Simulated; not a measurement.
TlF, DFT, LDA, PAW with the program's default frozen-core files, scalar-relativistic, run on 1 thread of Intel(R) Xeon(R) Platinum 8488C (Sapphire Rapids) on a shared host.

The cell is COD entry 1542071, as deposited and not checked against the literature; nothing was relaxed. The listed cell was then made from it by scaling, straining or moving an atom.

Command: `dft run input.yaml --threads 1 --pin off --max-ram 3072MiB --backend cpu --events-out ev --progress --plain --runs-dir out`

```yaml
crystal:
  lattice:
    - [-1.8855, 1.8855, 2.99635]
    - [1.8855, -1.8855, 2.99635]
    - [1.8855, 1.8855, -2.99635]
  atoms:
    - { symbol: Tl, position: [0.0, 0.0, 0.0] }
    - { symbol: F, position: [0.5, 0.5, 0.0] }
kpoints:
  mp_grid: { grid: [10, 10, 10] }
scf:
  occupations: { method: fermi_dirac, width: 0.02 }
hamiltonian:
  xc: lda
  pseudopotentials: { kind: paw }
output:
  forces: true
  stress: true
  eigenvalues: true
  efg: { contact_densities: true }
  write_density: true
  write_potential: true
  elf: true
  volumetric_format: npy
```

(1) How large is the problem that the program sets up?

(2) Estimate the wall time and the peak memory.

(3) And the same cell and mesh by crystal-made all-electron datasets, asked for forces, stress, eigenvalues, efg, on the same hardware?

## Answers

(1) 102 irreducible k-points, 815 plane waves at Γ, 14 bands.

(2) 4.5 s of wall time for 6 SCF iterations, with a peak of 0.45 GiB. Times on shared machines scatter by tens of per cent.

(3) 12 s, peak memory 0.62 GiB.
